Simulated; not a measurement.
A run of the program:

Contents of input.yaml:

```yaml
crystal:
  lattice:
    - [2.538121, 0.0, 0.0]
    - [0.0, 2.538121, 0.0]
    - [0.0, 0.0, 2.538121]
  atoms:
    - { symbol: O, position: [0.0, 0.0, 0.0] }
    - { symbol: Li, position: [0.5, 0.5, 0.5] }
hamiltonian:
  xc: { exchange: pbe, correlation: pbe, exx: { coeff: 0.1, omega: 0.2 } }
  pseudopotentials: { kind: paw }
kpoints:
  mp_grid: { grid: [5, 5, 5] }
scf:
  occupations: { method: fermi_dirac, width: 0.05 }
output:
  forces: true
  stress: true
  eigenvalues: true
```

Potentials or basis: built-in PAW.

Command:

```sh
$ dft run input.yaml --threads 2 --pin off --max-ram 5632MiB --backend cpu --events-out ev --progress --plain --runs-dir out
```

Hardware: 2 threads of Intel(R) Xeon(R) Platinum 8259CL CPU @ 2.50GHz (Skylake/Cascade Lake) (shared host).

Problem. Estimate the wall time of this run.

Solution. It took 6.6 s on 2 threads of Intel(R) Xeon(R) Platinum 8259CL CPU @ 2.50GHz (Skylake/Cascade Lake), on a shared host, peak memory 0.5 GiB. Counts: scf iterations 14, plane waves 305, k points 10, bands 9.
